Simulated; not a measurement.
Si: the effect of functional

Si:

```
Si
1.0
    -1.65882    1.65882    1.34623
     1.65882   -1.65882    1.34623
     1.65882    1.65882   -1.34623
Si
1
Direct
  0.00000 0.00000 0.00000
```

This isn't the form of Si at room conditions, which is diamond.

The cell isn't the ideal one: volume scaled by 1.06.

Alike in all runs:

* Program: an electronic-structure code
* Task: single point
* Potentials or basis: built-in PAW
* k mesh: 13 × 13 × 13
* Occupations: fermi-dirac, width 0.05 eV
* Spin: no spin polarisation

```tsv
functional	cutoff	pressure (GPa)
LDA	420 eV (not typed: the program's choice for these potentials)	-5.0
PBEsol	420 eV (not typed: the program's choice for these potentials)	?
r2SCAN	500 eV (not typed: the program's choice for these potentials)	-4.8
```

Problem. What does the run with functional PBEsol give?

Solution. Pressure -4.2 GPa.

Caveats: the PAW data sets come from PBE, with cores solved anew for the run's functional, which leaves a small shift of forces and pressure.

Wall-clock times: LDA single point, 3.8 s; PBEsol single point, 4.6 s; r2SCAN single point, 8.9 s. They ran on 2 threads of Intel Xeon at 2.5 GHz (Skylake/Cascade Lake). This isn't a like-for-like benchmark. The hosts were shared with other jobs. The program was a development build.
